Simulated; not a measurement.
**InPH4O6 — In-113 nuclear quadrupole resonance**

Cell: a refined structure from the COD, its atoms then relaxed with PBE in this cell.

```cif
data_InPH4O6
_symmetry_space_group_name_H-M 'P2_1/c'
_symmetry_Int_Tables_number 14
_cell_length_a 5.4508
_cell_length_b 10.2229
_cell_length_c 10.2997
_cell_angle_alpha 90.000
_cell_angle_beta 120.440
_cell_angle_gamma 90.000
loop_
_atom_site_label
_atom_site_type_symbol
_atom_site_symmetry_multiplicity
_atom_site_Wyckoff_symbol
_atom_site_fract_x
_atom_site_fract_y
_atom_site_fract_z
In In 4 e 0.8843 0.6734 0.2936
H5 H 4 e 0.0953 0.4612 0.2522
H9 H 4 e 0.3753 0.5479 0.3019
H13 H 4 e 0.6283 0.6553 0.9770
H17 H 4 e 0.4055 0.6820 0.0307
P P 4 e 0.2701 0.8563 0.1761
O25 O 4 e 0.0599 0.8371 0.2345
O29 O 4 e 0.1665 0.7820 0.0251
O33 O 4 e 0.5663 0.8009 0.2945
O37 O 4 e 0.2929 0.0054 0.1531
O41 O 4 e 0.1637 0.5524 0.2518
O45 O 4 e 0.5853 0.6341 0.0574
```

One atom of each set is listed.

The numbers come from a DFT calculation (PBE, plane waves and PAW, scalar-relativistic, 420 eV cutoff, Γ-centred 5×3×3 k-points, Fermi–Dirac smearing 0.02 eV).

In-113: I = 9/2, Q = 761.0 mb (year-2017 value). Static lattice, zero field.

**Question.** The simulated lines lie at 3.90, 4.83, 5.87, 8.10, 8.73 MHz. What are |C_Q|, η and |V_zz| at In?

**Answer.** For I = 9/2 and η = 0 the lines are |C_Q|/24 times 1, 2, 3 and 4; η shifts the lowest up most. At large η the states mix, and weaker lines appear at sums of the main ones; lines under 5 % of the strongest are left out. Here |C_Q| = 49.8 MHz, η = 0.53 and |V_zz| = 2.70 × 10²¹ V/m². The calculation gives V_zz negative; the lines don't show the sign. The site has 6 O at 2.13–2.17 Å.

Without spin–orbit coupling (the program notes it for In) the gradients can shift by some per cent, and by up to a factor of two, as the program warns. The database positions were far from equilibrium, so the relaxed structure may not be the compound's real one.

The run behind this (48 atoms in its input) needed 2.3 min on 4 threads of Intel Xeon 6975P-C (Granite Rapids), with a peak memory of 2.6 GiB. The command was `dft run input.yaml --threads 4 --pin off --max-ram 8192MiB --backend cpu --events-out ev --progress --plain --runs-dir out`. The host was shared, so the time is rough. The program was a development build.
